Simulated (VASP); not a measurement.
Wanted: the native input for a VASP 6.6.1 run.

| Property | Result |
| --- | --- |
| Task | relaxation of cell and atoms |
| Functional | PBE |
| Potentials or basis | VASP PAW PBE potentials, release 64 (In_d, As) |
| Cutoff | 600 eV |
| k mesh | 7 × 7 × 4 |
| Occupations | fermi-dirac, width 0.05 eV |
| Spin | no spin polarisation |
| Further INCAR settings | ALGO = Normal; EDIFF = 1e-07; IBRION = 2; EDIFFG = -0.01; NSW = 60; ISIF = 3 |

The structure of InAs lies in POSCAR:

```
InAs
1.0
    4.3113997005      0.0000000000      0.0000000000
   -2.1556998503      3.7337816665      0.0000000000
    0.0000000000      0.0000000000      7.0887855800
In As
2 2
Direct
    0.3333333333      0.6666666667      0.0005881400
    0.6666666667      0.3333333333      0.5005881400
    0.3333333333      0.6666666667      0.3749118600
    0.6666666667      0.3333333333      0.8749118600
```

Measurements of this composition are mostly on another form, of space group No. 216.

These files were run (other wordings do the same):

INCAR

```
PREC     = Accurate       # precision mode
ENCUT    = 600            # plane-wave cutoff, eV
EDIFF    = 1E-7           # SCF threshold, eV
ISMEAR   = -1             # smearing method
SIGMA    = 0.05           # smearing width, eV
LREAL    = False          # projectors in reciprocal space
LASPH    = True           # aspherical terms in the spheres
NELM     = 100            # most SCF steps
ALGO     = Normal         # electronic algorithm
ISIF     = 3              # what is computed and relaxed
LWAVE    = False          # write WAVECAR
LCHARG   = False          # write CHGCAR
GGA      = PE             # functional
IBRION   = 2              # ionic algorithm
NSW      = 60             # ionic steps
EDIFFG   = -0.01          # ionic threshold
```

KPOINTS

```
regular mesh
0
Gamma
  7 7 4
```

Potentials or basis: VASP PAW PBE potentials, release 64 (In_d, As).

The run is started by

```console
$ cat potpaw_PBE.64/In_d/POTCAR potpaw_PBE.64/As/POTCAR > POTCAR
$ mpirun -np 1 vasp_std > vasp.out
```

It gave:

```yaml
Relaxed_volume: 29.64 Å³/atom
Relaxed_cell: a = 4.367 Å, b = 4.367 Å, c = 7.178 Å, α = 90.00°, β = 90.00°, γ = 120.00°
Space_group_after_relaxing_to_0.05_Å: P6_3mc (No. 186)
Energy_gained_by_relaxing: 6.8 meV/atom
Ionic_steps: 3
Pressure_after_relaxing: 0.0 GPa
Largest_force_after_relaxing: 0.007 eV/Å
Band_gap_on_the_k_mesh: none (metal or under the smearing width)
```

Caveat: this crystal is a semiconductor, whose small gap the functional closes, so the metal is an error of the method.

It took 3.3 min on 1 thread of Intel(R) Xeon(R) Platinum 8488C (Sapphire Rapids), with other jobs on the host, peak memory 0.3 GiB.
